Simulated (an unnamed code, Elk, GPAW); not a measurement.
AlPt: 3 runs at one level of theory

```
Pt Al
1.0
     3.09155    0.00000    0.00000
     0.00000    3.09155    0.00000
     0.00000    0.00000    3.09155
Pt Al
1 1
Cartesian
  1.5458 1.5458 1.5458
  0.0000 0.0000 0.0000
```

Measurements of this composition are mostly on another form, of space group No. 198.

Alike in all runs: task equation of state; functional PBEsol; k mesh 9 × 9 × 9; occupations fermi-dirac, width 0.05 eV; no spin polarisation; no spin-orbit coupling.

```tsv
program and potentials	plane-wave cutoff (eV)	notes	equilibrium volume (Å³/atom)	bulk modulus (GPa)
unnamed code, all-electron LAPW, scalar-relativistic	-	-	14.33	201.8
GPAW, PAW data sets generated for this functional	600	-	14.37	200.8
Elk, all-electron APW+lo, large basis	-	-	14.34	201.8
```

The equilibrium volume spans 14.33 (unnamed code, all-electron LAPW, scalar-relativistic) to 14.37 Å³/atom (GPAW, PAW data sets generated for this functional), with all-electron results at 14.33 to 14.34. The bulk modulus spans 200.8 (GPAW, PAW data sets generated for this functional) to 201.8 GPa (unnamed code, all-electron LAPW, scalar-relativistic), with all-electron results at 201.8. For a metal such a mesh isn't converged, which the comparison doesn't need.

Differences between rows come from potentials, basis sets and numerical settings, since the functional is the same but for its coding. Runs on potential files found faulty are left out.

Wall-clock times with 2 atoms in the input: PBEsol equation of state in the unnamed code, 58 s on one thread of AMD EPYC 7R43 (Zen 3). Each time covers all that its run computed. The hosts were shared, so the times are rough. The unnamed code was a development build.
